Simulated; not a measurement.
One structure, 3 elements: ZnO, ZnS, ZnSe

Plane-wave DFT with scalar-relativistic PAW potentials, cutoff 420 eV, Γ-centred meshes chosen by cell and gap, Gaussian smearing with energies taken to zero width. Every cell was relaxed (cell and atoms) in a run of its own, within the symmetry of its start. Functional: PBE.

All members share space group P6_3mc and the same sites; only the element on one set of sites changes (O, S, Se). Members needn't be the stable form of their composition. Energies over the elements, where given, are against the elements' standard states in the same functional (H₂, N₂, O₂ and halogens uncorrected, Hg as a solid). The first member:

Space group P6_3mc (No. 186). a = 3.279 Å, b = 3.279 Å, c = 5.293 Å, α = 90.00°, β = 90.00°, γ = 120.00°
| atom | site | symmetry | x | y | z |
| --- | --- | --- | --- | --- | --- |
| Zn | 2b | 3m. | 0.6667 | 0.3333 | 0.5006 |
| O | 2b | 3m. | 0.6667 | 0.3333 | 0.8797 |

Question: How do size, gap and binding change down the group?

Answer:
| compound | V (Å³/atom) | a (Å) | c (Å) | gap on mesh (eV) | energy over elements (eV/atom) |
| --- | --- | --- | --- | --- | --- |
| ZnO | 12.32 | 3.279 | 5.293 | 0.74 | -1.424 |
| ZnS | 20.17 | 3.844 | 6.305 | 2.08 | -0.819 |
| ZnSe | 23.58 | 4.048 | 6.646 | 1.19 | -0.709 |

Over the series the volume grows at each step down the group; the gap has no steady trend; binding against the elements weakens. Less electronegative, larger anions gain less from charge transfer and lattice energy, in line with the weaker binding.

An odd mesh misses points on the zone edge, so a gap read on it can be too wide.

Cost: 7 timed runs behind this (inputs of 2 to 32 atoms) took 9.8 to 54 s of wall time each (median 35 s), on 1 to 10 threads of various AMD EPYC, Arm Neoverse and Intel Xeon processors (where recorded). Launch command of the longest: `dft run input.yaml --threads 1 --pin off --max-ram 2560MiB --backend cpu --events-out ev --progress --plain --runs-dir out`. Some hosts were shared, and the program was a development build.
